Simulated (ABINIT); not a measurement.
Runs of ABINIT 10.8.3 (patched build) on Si. Symmetry: Fd-3m, No. 227, cubic system. Conventional cell: a = 5.444 Å, b = 5.444 Å, c = 5.444 Å, α = 90.00°, β = 90.00°, γ = 90.00°. Around Si (site symmetry -43m) lie 4 Si at 2.36 Å. 

```tsv
task	level	potentials or basis	k mesh	cutoff (eV)	fine-grid cutoff	gap on the mesh (eV)	pressure (GPa)	V0 of scaled cells (Å³/atom)	B0 (GPa)
equation of state	revPBE+D3	JTH PAW PBE v2.0	8 × 8 × 8	408	816.342 eV	-	-	20.39	87
band structure	rPW86PBE	JTH PAW PBE v2.0	8 × 8 × 8	408	816.342 eV	0.78	3.3	-	-
equation of state	PBEsol	JTH PAW PBE v2.0	8 × 8 × 8	408	816.342 eV	-	-	20.05	94
single point	r2SCAN	JTH PAW PBE v2.0	6 × 6 × 6	490	979.61 eV	0.93	-0.1	-	-
band structure	SOGGA	JTH PAW PBE v2.0	8 × 8 × 8	408	816.342 eV	0.46	-1.3	-	-
band structure	r2SCAN	PseudoDojo NC SR PBE v0.5 standard	8 × 8 × 8	599	-	0.74	0.9	-	-
band structure	LDA	PseudoDojo NC SR LDA v0.4 stringent	8 × 8 × 8	435	-	(a)	-2.5	-	-
equation of state	HCTH407	JTH PAW PBE v2.0	8 × 8 × 8	408	816.342 eV	-	-	20.31	89
equation of state	PBE	JTH PAW PBE v2.0	8 × 8 × 8	571	1142.88 eV	-	-	20.44	89
band structure	r2SCAN	PseudoDojo NC SR PBE v0.5 stringent	8 × 8 × 8	599	-	0.74	0.9	-	-
single point	LDA	JTH PAW LDA v2.0	10 × 10 × 10	408	816.342 eV	(b)	-2.2	-	-
```

Alike in all rows: no spin polarisation; cell as given; smearing fermi-dirac 0.05 eV.

Q: Estimate the missing entries.

A: (a) 0.54; (b) 0.50.

Caveats: the PAW data sets were made with another functional, which shifts forces and pressure a little (some runs); pressures at fixed basis lie under the slope of the energies (some runs); a meta-GGA on potentials with a model core is unreliable (some runs); a meta-GGA on norm-conserving files made for a GGA shifts volumes by about 1 % (some runs); the potentials were made for another functional, which shifts forces and pressure (some runs).

A k mesh can miss the band edges.

Run times: 11 timed runs behind this (inputs of 2 atoms) needed 8.1 s to 5 min of wall time each (median 57 s), on one thread of Arm Neoverse V1. Of these: LDA single point, 8.1 s; rPW86PBE band structure, 35 s; revPBE+D3 equation of state, 46 s; HCTH407 equation of state, 57 s; PBE equation of state, 58 s; r2SCAN band structure (2 runs), 4.4 to 5 min each. Launch command: `abinit run.abi > log 2>&1`. The times give a sense of scale, and aren't a controlled comparison. The hosts were shared, so the times are rough.
